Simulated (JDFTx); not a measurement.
Crystal: NbH2.

```
Nb H
1.0
     0.00000    2.28150    2.28150
     2.28150    0.00000    2.28150
     2.28150    2.28150    0.00000
Nb H
1 2
Direct
  0.00000 0.00000 0.00000
  0.75000 0.75000 0.75000
  0.25000 0.25000 0.25000
```

* Program: JDFTx 1.7.0 (patched build)
* Task: single point
* Functional: PBE
* Potentials or basis: PseudoDojo-SR-PBE-0.5-standard
* Cutoff: 1116 eV
* Density cutoff: 8925 eV
* k mesh: 10 × 10 × 10
* Occupations: fermi-dirac, width 0.05 eV
* Spin: no spin polarisation

On this cell: pressure -0.4 GPa; largest force zero by symmetry; band gap on the k mesh none (metal or under the smearing width).

The same run follows on a disturbed copy (atoms moved at random, drawn with an rms of 0.05 Å):

```
Nb H
1.0
     0.00000    2.28150    2.28150
     2.28150    0.00000    2.28150
     2.28150    2.28150    0.00000
Nb H
1 2
Direct
  0.01677 0.99267 0.00338
  0.75739 0.73984 0.74949
  0.24465 0.25261 0.24535
```

Task: What changes?

Result: The energy (extrapolated to zero smearing) moves by +5.2 meV/atom; pressure -0.2 GPa; largest force 0.456 eV/Å; band gap on the k mesh none (metal or under the smearing width).

Forces in eV/Å, atoms in the order of the input:
```
Nb  -0.063 -0.396 -0.218
H    0.067  0.081  0.108
H   -0.004  0.315  0.110
```

Stress tensor (GPa, compression positive):
```
-0.06  0.01  1.29
 0.01 -0.32 -0.44
 1.29 -0.44 -0.13
```

Run times: of two timed runs behind this (PBE single point; inputs of 3 atoms), the shorter took 52 s of wall time and the longer 9.1 min, on one thread of Arm Neoverse V1. Launch command: `jdftx -c 1 -i NbH2.in -o NbH2.out`. The hosts were shared, so the times are rough.
